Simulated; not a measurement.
How fast does Te move in ZnS?

Method: DFT PBE, scalar-relativistic, plane waves, PAW. Run with 420 eV cutoff, 2×2×2 k-mesh, Gaussian smearing of 0.02 eV, no spin polarisation.

Host crystal, relaxed:

```
CELL_PARAMETERS angstrom
0.00000 2.72115 2.72115
2.72115 0.00000 2.72115
2.72115 2.72115 0.00000
ATOMIC_POSITIONS crystal
Zn 0.00000 0.00000 0.00000
S 0.25000 0.25000 0.25000
```

In a supercell of 16 host sites, Te trades places with a neighbouring S vacancy, moving 3.85 Å. Climbing-image nudged elastic band at fixed cell; the order of the saddle wasn't checked, and the small cell leaves errors of about a tenth of an eV.

Spin-orbit coupling is left out, which matters for the bands and energies of heavy elements.

| image | path (Å) | E − E(0) (eV) |
| --- | --- | --- |
| 0 | 0.00 | 0.000 |
| 1 | 1.81 | 0.472 |
| 2 | 3.61 | 0.624 |
| 3 | 5.42 | 1.402 |
| 4 | 7.22 | 0.654 |
| 5 | 9.01 | 0.569 |
| 6 | 10.80 | 0.000 |

What are the barriers forward and back, and what attempt frequency does the shape suggest?

Forward 1.40 eV, back 1.40 eV, the ends being level. For a sinusoidal profile E_b sin²(πx/l), with the Te atom alone moving, ν = (1/l)√(E_b/2m) = 1.9×10¹² s⁻¹, within an order of magnitude of the customary 10¹³ s⁻¹; a true prefactor needs the vibrations at the minimum and at the saddle.

With ν = 10¹³ s⁻¹, how often does the exchange happen at 300, 600 and 1000 K once atom and vacancy are neighbours, taking the host as solid throughout? Does that give the diffusivity?

k = ν exp(−E_b/k_BT):
```
T (K) k (1/s) wait (s)
  300  2.8×10⁻¹¹  3.5×10¹⁰
  600         17     0.060
 1000    8.6×10⁵  1.2×10⁻⁶
```

No. The atom can jump only when a vacancy is beside it, so where vacancies are thermal the activation energy of diffusion adds the vacancy's formation energy less any binding to Te; where doping, quenching or off-stoichiometry fixes their number, it doesn't. And repeated exchanges only swap the two back and forth: Te gets on when the vacancy moves round it by other jumps, which the correlation factor counts. An error of 0.1 eV in the barrier changes k by a factor of 48 at 300 K and 3.2 at 1000 K.

Cost: 1 run of about 22 core-minutes, on Intel Xeon Platinum 8488C (Sapphire Rapids) (shared hosts).